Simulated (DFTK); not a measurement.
## Sn under changes of volume

One of the cells (33.803 Å³/atom); the others are scaled copies at fixed shape and fractional positions:

```xyz
2
Lattice="0.0000 3.2333 3.2333 3.2333 0.0000 3.2333 3.2333 3.2333 0.0000" Properties=species:S:1:pos:R:3 pbc="T T T"
Sn    4.8500    4.8500    4.8500
Sn    3.2333    3.2333    3.2333
```

This isn't the form of Sn at room conditions, which is tetragonal (white tin).

| Quantity | Value |
| --- | --- |
| Program | DFTK 0.8.2 |
| Functional | r2SCAN |
| Potentials or basis | cp2k.nc.sr.pbe.v0_1.largecore.gth (PBE, GTH) |
| Cutoff | 952 eV |
| k mesh | 5 × 5 × 5 |
| Occupations | fermi-dirac, width 0.05 eV |
| Spin | no spin polarisation |

```tsv
volume (Å³/atom)	energy over the lowest point (meV/atom)	pressure (GPa)
31.775	91.60	7.0
32.451	?	?
33.127	42.83	4.6
33.803	26.00	3.5
34.479	13.56	2.5
35.155	5.03	1.6
35.831	0.00	0.8
```

**Question.** What does the run at 32.451 Å³/atom give?

**Answer.** Energy over the lowest point 64.61 meV/atom; pressure 5.8 GPa.

Worked out: A Birch-Murnaghan fit of order 3 (a polynomial in V^(-2/3)) to the other rows has its minimum at 36.60 Å³/atom, just outside them, with B0 = V·E''(V) = 36 GPa and B' = 4.8. It gives 64.50 meV/atom at 32.451 Å³/atom, against the run's 64.61, and -dE/dV = 5.8 GPa, against 5.8.

Energies are extrapolated to zero smearing.

Caveats: the minimum lies near or beyond the end of the volumes run; GTH potentials come without recommended cutoffs, and this one wasn't checked for convergence; the potentials were made for another functional, which shifts forces and pressure.

Run times: 7 timed runs behind this (r2SCAN single point; inputs of 2 atoms) took 61 s to 2.7 min of wall time each (median 1.9 min), on one thread of Intel Xeon Platinum 8259CL (Skylake/Cascade Lake). Launch command: `julia --threads=1 run.jl`. The hosts were shared with other jobs, which can slow a run.
